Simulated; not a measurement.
# Defect calculation, host Si

Theory: DFT PBE, scalar-relativistic, plane waves, PAW. Settings: 420 eV cutoff, 3×3×3 k-mesh, Gaussian smearing of 0.01 eV, collinear spin in charge +1, -1 alone.

Host crystal, relaxed:

```
CELL_PARAMETERS angstrom
0.00000 2.73505 2.73505
2.73505 0.00000 2.73505
2.73505 2.73505 0.00000
ATOMIC_POSITIONS crystal
Si 0.25000 0.25000 0.25000
Si 0.00000 0.00000 0.00000
```

Supercell of 8 atoms, rows in host cell vectors: -1 1 -1; -1 -1 1; -1 1 1. Atoms relax at the host's cell, keeping the symmetry that the supercell leaves at the site. The cell is small, so energies carry finite-size errors of tenths of an eV. The host's Kohn–Sham gap is 0.61 eV. Atoms are taken from and returned to the elements' standard states. Charged cells are corrected for image charges with the computed static dielectric tensor (mean 13.0) and aligned with the host's potential at far atoms (alignment terms reach 1.81 eV; the program doubts the alignment in some charges, where it is up to 1.81 eV). No band-filling term is added, and the Fermi level counts from the host's valence band top.

Spin-orbit coupling is left out, which matters for the bands and energies of heavy elements.

The defect is a foreign atom on a Si site at (0.250, 0.250, 0.250) of the host cell.

```tsv
charge	E_f at the valence band top (eV)	over the neutral state (eV)	moment (μB)	largest move (Å)	atoms near the site
+1	3.04	0.26	0.11	0.19	4 Si at 2.56 Å
0	2.79	0.00	0.00	0.16	4 Si at 2.53 Å
-1	3.66	0.87	0.41	0.14	4 Si at 2.51 Å
```

Among the charges computed the stable one is 0 at the valence band top and stays so across the gap. In charge +1, -1 the extra carrier would gain by moving to a band edge of the host, so it isn't bound in the gap. In charge +1, 0, -1 the cell has partly filled bands: a level of the defect may be part filled, the carrier may sit in the host's bands, or levels may cross between the k points, so transitions that involve it are doubtful. Fractional moments come from partly filled bands of the small cell.

**Question.** Which element is it? Judge by the nearest distance in charge 0 and covalent radii.
A. K
B. O
C. Cs
D. Hf
E. Sr

**Answer.** D. The nearest neighbour is Si at 2.53 Å, and the summed covalent radii with Si are 3.55 Å for Cs, 2.86 Å for Hf, 3.14 Å for K, 1.77 Å for O, 3.06 Å for Sr, so Hf fits best. Bonds can miss such sums by a tenth of an ångström or more.

Cost: 4 runs of about 0.82 core-minutes in all, on Intel Xeon 6975P-C (Granite Rapids) (shared hosts).